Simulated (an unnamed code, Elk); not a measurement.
# Ba: Kohn–Sham core eigenvalues

```xyz
2
Lattice="2.2043 -3.9989 0.0000 2.2043 3.9989 0.0000 0.0000 0.0000 7.4305" Properties=species:S:1:pos:R:3 pbc="T T T"
Ba    2.2043   -1.1964    1.8576
Ba    2.2043    1.1964    5.5729
```

Atoms are numbered in the order listed.

Structure from Materials Project entry mp-1058581 (possibly hypothetical), not relaxed further.

The calculation used Elk 11.2.3 with local patches, DFT, PBE, all-electron APW+lo, Dirac cores, scalar-relativistic bands.

Settings: a Γ-centred 8×8×4 k mesh, Fermi–Dirac smearing of 0.0272 eV, R·Kmax = 8 on the mean sphere radius, lmax = 10, no spin polarisation; Elk's stock basis has no local orbital for empty d or f shells, so empty levels can lie too high; the unnamed code's LAPW agrees with Elk's plain run of this crystal in finding no gap (where the two part, Elk's levels and gaps are left out).

Levels are Kohn–Sham eigenvalues in eV below the Fermi level. Cores are solved by the Dirac equation on point nuclei, without Breit or QED terms; the bands are scalar-relativistic. These are initial-state values: measured binding energies are usually larger (except deep s levels of the heaviest atoms), while splittings and shifts carry over better.

(1) List the core levels of Ba1.

(2) What are the spin–orbit splittings of the core shells of Ba1?

Shifts from these values (positive: deeper below the Fermi level) under changes of the run:

```tsv
change	Ba1 1s (eV)	Ba1 4p3/2 (eV)
volume scaled by 0.97	-0.07	-0.07
volume scaled by 1.06	+0.13	+0.13
volume scaled by 0.9405	-0.14	-0.14
functional AM05	-36.80	?
functional revPBE	?	+0.07
```

(3) What belongs in the row "functional revPBE", column "Ba1 1s (eV)"?

(4) Fill in "Ba1 4p3/2 (eV)" for the row "functional AM05".

## Answers

(1) 1s 37225.8, 2s 5877.9, 2p1/2 5536.3, 2p3/2 5154.6, 3s 1237.12, 3p1/2 1093.82, 3p3/2 1020.02, 3d3/2 768.75, 3d5/2 753.02, 4s 238.94, 4p1/2 186.85, 4p3/2 171.47.

(2) 2p 381.7 eV, 3p 73.8 eV, 3d 15.7 eV, 4p 15.4 eV.

(3) +1.30.

(4) -0.36.

Wall-clock with 2 atoms in the input: unnamed code, 24 s, on one thread of Arm Neoverse N1 (where recorded). Time covers all that its run computed. Some hosts were shared with other jobs. The unnamed code was a development build.
